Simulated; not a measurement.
# Cs₃CdBr₅: what a change does to the field gradients

Base: a Materials Project structure (computed, not necessarily an observed phase), its atoms then relaxed with PBE in this cell.

```
CELL_PARAMETERS angstrom
-4.82907 4.82907 7.98558
4.82907 -4.82907 7.98558
4.82907 4.82907 -7.98558
ATOMIC_POSITIONS crystal
Cs 0.15719 0.65719 0.81439
Cs 0.84281 0.34281 0.18561
Cs 0.65719 0.84281 0.50000
Cs 0.34281 0.15719 0.50000
Cs 0.75000 0.75000 0.00000
Cs 0.25000 0.25000 0.00000
Cd 0.25000 0.75000 0.50000
Cd 0.75000 0.25000 0.50000
Br 0.80191 0.30191 0.80291
Br 0.49900 0.99900 0.19709
Br 0.30191 0.49900 0.50000
Br 0.99900 0.80191 0.50000
Br 0.19809 0.69809 0.19709
Br 0.50100 0.00100 0.80291
Br 0.69809 0.50100 0.50000
Br 0.00100 0.19809 0.50000
Br 0.00000 0.00000 0.00000
Br 0.50000 0.50000 0.00000
```

Atoms are numbered from 1 in the order listed; like atoms form one site, named after its first atom.

Level of theory: DFT, PBE, plane waves and PAW, scalar-relativistic, 420 eV cutoff, Γ-centred 4×4×4 k-points, Fermi–Dirac smearing 0.02 eV.

Task: Variant: atom 18 (Br) moved by 0.15 Å along (-0.011, 0.082, 0.125) Å. What happens to the gradients (10²¹ V/m²)?

Result: 

```
site  atoms  V_zz base  η base  V_zz variant  η variant
 Cs1      1      -6.07    0.14         -5.51       0.17
 Cs2      2      -6.07    0.14         -6.65       0.13
 Cs3      3      -6.07    0.14         -6.11       0.13
 Cs4      4      -6.07    0.14         -5.98       0.16
 Cs5      5      -2.18    0.00         -2.86       0.00
 Cs6      6      -2.18    0.00         -1.59       0.00
 Cd7      7      -1.90    0.00         -1.90       0.06
 Cd8      8      -1.90    0.00         -1.90       0.05
 Br9      9       23.4    0.00          23.5       0.01
Br12     12       23.4    0.00          23.5       0.01
Br13     13       23.4    0.00          23.2       0.01
Br16     16       23.4    0.00          23.2       0.02
Br17     17       0.56    0.00          0.55       0.02
Br18     18       0.56    0.00          0.55       0.12
```

The largest change of V_zz is on Cs5, from -2.18 to -2.86. In per cent, |V_zz| changes by -27 to +31 on Cs, 0 on Cd, -2 to +1 on Br (all sites that start above 0.5). The table leaves out 4 of the 18 sites, with |V_zz| up to 23.43; their tensors move by 0.15 at most along any direction. The statements above cover all sites. The number of symmetry-distinct sites goes from 5 to 18.

Without spin–orbit coupling (the program notes it for Cd and Cs) the gradients can shift by some per cent, and by up to a factor of two, as the program warns.

Run times: of two timed runs behind this (inputs of 18 atoms), the shorter needed 96 s of wall time and the longer 4.2 min, on 2 threads of Arm Neoverse V1. Launch command: `dft run input.yaml --threads 2 --pin off --max-ram 5120MiB --backend cpu --events-out ev --progress --plain --runs-dir out`. The hosts were shared, and the program was a development build.
